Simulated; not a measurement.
Crystal: CaPb3.

```xyz
4
Lattice="4.8910 0.0000 0.0000 0.0000 4.8910 0.0000 0.0000 0.0000 4.8910" Properties=species:S:1:pos:R:3 pbc="T T T"
Pb    2.4455    2.4455    0.0000
Pb    2.4455    0.0000    2.4455
Pb    0.0000    2.4455    2.4455
Ca    0.0000    0.0000    0.0000
```

Base run:

```yaml
Program: an electronic-structure code
Functional: PBEsol
Potentials_or_basis: all-electron LAPW, scalar-relativistic
Cutoff: 159 eV
Density_cutoff: 637 eV
Basis_error_allowed: 0.001 eV/atom
k_mesh: 6 × 6 × 6
Occupations: fermi-dirac, width 0.05 eV
Spin: no spin polarisation
```

Its results: pressure -0.8 GPa.

Task: The run is repeated on the same cell with these changes: functional from PBEsol to LDA; basis error allowed from 0.001 eV/atom to 0.002 eV/atom. What comes out?

Result: Pressure -2.5 GPa.

Not every run made on this cell is shown here.

Run times: of two timed runs behind this (inputs of 4 atoms), the shorter took 15 s of wall time and the longer 70 s, on 2 threads of Arm Neoverse V2 or Intel Xeon at 2.5 GHz (Skylake/Cascade Lake). The hosts were shared, and the program was a development build.
